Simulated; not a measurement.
Runs of the program on CdNi3N. It takes space group Pm-3m (No. 221, cubic). The conventional cell has a = 3.848 Å, b = 3.848 Å, c = 3.848 Å, α = 90.00°, β = 90.00°, γ = 90.00°. Cd (site symmetry m-3m) is surrounded by 12 Ni at 2.72 Å. Ni (site symmetry 4/mmm) is surrounded by 2 N at 1.92 Å. Around N (site symmetry m-3m) lie 6 Ni at 1.92 Å.

```csv
task,level,potentials or basis,spin,U,cell,k mesh,cutoff (eV),smearing,hubbard projectors,double counting,atoms under strain,other keys,gap on the mesh (eV),pressure (GPa),moment (μB)
single point,PBE,built-in PAW,"collinear, ferromagnetic start",-,"atoms moved at random, drawn with an rms of 0.05 Å",7 × 7 × 7,420,fermi-dirac 0.05 eV,-,-,-,-,none,2.1,0.00
electron localisation function,PBEsol+U,built-in PAW,"collinear, ferromagnetic start",Ni d U = 5 eV,as given,7 × 7 × 7,420,gaussian 0.1 eV,ortho-atomic,fll (the default),-,scf.lower_state_search = light,none,-9.0,0.00
single point,PBE,built-in PAW,"collinear, ferromagnetic start",-,as given,7 × 7 × 7,420,fermi-dirac 0.05 eV,-,-,-,-,none,(a),0.00
elastic constants,PBE+D3(BJ),PseudoDojo stringent (PBE files),"collinear, ferrimagnetic start",-,as given,5 × 5 × 5,1633,methfessel-paxton 0.01 eV,-,-,clamped,-,none,(b),0.05
phonons,PBEsol+U,built-in PAW,"collinear, ferromagnetic start",Ni d U = 3.5 eV,as given,5 × 5 × 5,420,gaussian 0.05 eV,all-electron-atomic,fll (the default),-,scf.initial_density.chi_scale = 0,none,-,0.00
elastic constants,exchange-only PBE,NC,"collinear, random start",-,as given,5 × 5 × 5,1400,fermi-dirac 0.025 eV,-,-,relaxed,-,none,25.4,0.00
```

Fill in the values left out.

(a) 1.2; (b) -4.6.

Caveats: the starting moments weren't kept (some runs); the magnetic or orbital state may not be the lowest (some runs); the PAW data sets come from PBE, with cores solved anew for the run's functional, which leaves a small shift of forces and pressure (some runs); the cell is more than 3 GPa from zero pressure, which shifts response properties (some runs); elastic constants of metals need much finer meshes, so these are rough (some runs); pairwise dispersion overbinds metals, which lowers pressure and volume (some runs); the potentials were made for another functional, which shifts forces and pressure (some runs).

A k mesh can miss the band edges, and the runs leave out spin-orbit coupling on Cd.

A gap of «none» marks a metal or a gap under the smearing width.

Run times: 6 timed runs behind this needed 12 s to 5 min of wall time each (median 2.7 min), on 2 threads of Arm Neoverse N1. Among them: PBE single point (2 runs, 5 atoms), 12 s to 3 min each; PBEsol+U phonon run, 3.8 min; PBE+D3(BJ) elastic-constant run (5 atoms), 5 min. Launch command: `dft run input.yaml --threads 2 --pin off --max-ram 5120MiB --backend cpu --events-out ev --progress --plain --runs-dir out`. The times give a sense of scale, and aren't a controlled comparison. The hosts were shared, so the times are rough. The program was a development build.
